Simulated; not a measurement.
## Tuning gaps by epitaxial strain

Plane-wave DFT, PBE, scalar-relativistic PAW potentials, cutoff 420 eV, no spin-orbit coupling; no spin polarisation. Equal strain along a and b of the conventional cell, c and the atoms relaxed; gaps sought over the whole zone.

| crystal | strain: gap (eV) |
| --- | --- |
| ZnO (P6_3mc) | -6.0 %: 0.613; -4.0 %: 0.671; -2.0 %: 0.716; +0.0 %: 0.744; +2.0 %: 0.753; +4.0 %: 0.749; +6.0 %: 0.742 |
| MgSe (Fm-3m) | -6.0 %: 1.589; -4.0 %: 1.614; -2.0 %: 1.679; +0.0 %: 1.772; +2.0 %: 1.598; +4.0 %: 1.461; +6.0 %: 1.358 |
| AlP (F-43m) | -3.0 %: 1.367; -2.0 %: 1.458; -1.0 %: 1.547; +0.0 %: 1.632; +1.0 %: 1.526; +2.0 %: 1.426; +3.0 %: 1.331 |
| AlN (P6_3mc) | -4.5 %: 4.438; -3.0 %: 4.410; -1.5 %: 4.333; +0.0 %: 4.034; +1.5 %: 3.735; +3.0 %: 3.445; +4.5 %: 3.168 |

What are the slopes on either side of zero strain, and why can they differ?

ZnO (P6_3mc) +14 and +5; MgSe (Fm-3m) +47 and -87; AlP (F-43m) +85 and -106; AlN (P6_3mc) -199 and -199 meV per % (over the first step on the compressive side, then on the tensile side; a positive slope means the gap grows as the plane is stretched). The slope drops from the first side to the second in MgSe (Fm-3m), AlP (F-43m). The gap is the smallest distance between any valence top and conduction valley, so its slope drops where another pair takes over. In MgSe (Fm-3m), AlP (F-43m) the shear part of the strain lowers the cubic symmetry and splits a degenerate band edge or a set of equal valleys, and whichever member moves into the gap sets it on each side of zero. Relaxations kept the strained cell's symmetry, so distortions at large strain weren't sought, and coherent films seldom hold more than 2 to 3 %. Splitting by shear is how strain cuts scattering and transport mass in Si and Ge channels; masses under strain weren't computed. The slope of one pair of band edges is as a rule more reliable than the Kohn–Sham gap, while the strain at which pairs cross shifts with the functional.

Cost: about 17 core-minutes for the runs cited, on Intel Xeon Platinum 8375C (Ice Lake), Arm Neoverse N1, Intel Xeon Platinum 8559C (Emerald Rapids) and other processors (shared hosts).